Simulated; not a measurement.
Wanted: the native input for a run.

```yaml
Task: band structure
Functional: PBE
Potentials_or_basis: built-in PAW
Cutoff: "420 eV (not typed: the program's choice for these potentials)"
k_mesh: 5 × 5 × 5
Occupations: fermi-dirac, width 0.05 eV
Spin: no spin polarisation
Path: "[[\"G\", \"X\", \"S\", \"Y\", \"G\", \"Z\", \"U\", \"R\", \"T\", \"Z\"], [\"Y\", \"T\"], [\"U\", \"X\"], [\"S\", \"R\"]]"
Points_for_each_segment_of_the_path: 10
```

Crystal: ZrO2.

```
Zr O
1.0
     5.26000    0.00000    0.00000
     0.00000    5.06800    0.00000
     0.00000    0.00000    5.07700
Zr O
4 8
Direct
  0.53000 0.73300 0.25000
  0.47000 0.26700 0.75000
  0.03000 0.26700 0.25000
  0.97000 0.73300 0.75000
  0.72900 0.46300 0.50000
  0.27100 0.53700 0.00000
  0.22900 0.53700 0.50000
  0.77100 0.46300 0.00000
  0.86100 0.93200 0.39400
  0.13900 0.06800 0.89400
  0.36100 0.06800 0.39400
  0.63900 0.93200 0.89400
```

Measurements of this composition are mostly on another form, of space group No. 14.

The input as run:

input.yaml

```yaml
crystal:
  lattice:
    - [5.26, 0.0, 0.0]
    - [0.0, 5.068, 0.0]
    - [0.0, 0.0, 5.077]
  atoms:
    - { symbol: Zr, position: [0.53, 0.733, 0.25] }
    - { symbol: Zr, position: [0.47, 0.267, 0.75] }
    - { symbol: Zr, position: [0.03, 0.267, 0.25] }
    - { symbol: Zr, position: [0.97, 0.733, 0.75] }
    - { symbol: O, position: [0.729, 0.463, 0.5] }
    - { symbol: O, position: [0.271, 0.537, 0.0] }
    - { symbol: O, position: [0.229, 0.537, 0.5] }
    - { symbol: O, position: [0.771, 0.463, 0.0] }
    - { symbol: O, position: [0.861, 0.932, 0.394] }
    - { symbol: O, position: [0.139, 0.068, 0.894] }
    - { symbol: O, position: [0.361, 0.068, 0.394] }
    - { symbol: O, position: [0.639, 0.932, 0.894] }
hamiltonian:
  xc: pbe
  pseudopotentials: { kind: paw }
kpoints:
  mp_grid: { grid: [5, 5, 5] }
  band_path:
    path:
      - [[0.0, 0.0, 0.0], [0.0, 0.5, 0.0], [0.0, 0.5, 0.5], [0.0, 0.0, 0.5], [0.0, 0.0, 0.0], [0.5, 0.0, 0.0], [0.5, 0.5, 0.0], [0.5, 0.5, 0.5], [0.5, 0.0, 0.5], [0.5, 0.0, 0.0]]
      - [[0.0, 0.0, 0.5], [0.5, 0.0, 0.5]]
      - [[0.5, 0.5, 0.0], [0.0, 0.5, 0.0]]
      - [[0.0, 0.5, 0.5], [0.5, 0.5, 0.5]]
    npoints: 10
scf:
  occupations: { method: fermi_dirac, width: 0.05 }
  n_extra_bands: 30
output:
  forces: true
  stress: true
  eigenvalues: true
  fatbands: true
```

Potentials or basis: built-in PAW.

Run with:

```console
$ dft run input.yaml --threads 4 --pin off --max-ram 11264MiB --backend cpu --events-out ev --progress --plain --runs-dir out
```

It gave:

```yaml
Pressure: 6.2 GPa
Largest_force: 0.236 eV/Å
Band_gap_on_the_k_mesh: 3.89 eV, indirect (least direct gap 4.08 eV)
Band_gap_along_the_path: 3.88 eV, indirect (least direct gap 4.00 eV)
```

Caveat: the pressure holds a Pulay correction of +0.7 GPa for the finite cutoff.

Wall time 88 s on 4 threads of Arm Neoverse N1 (shared host), peak memory 0.95 GiB.
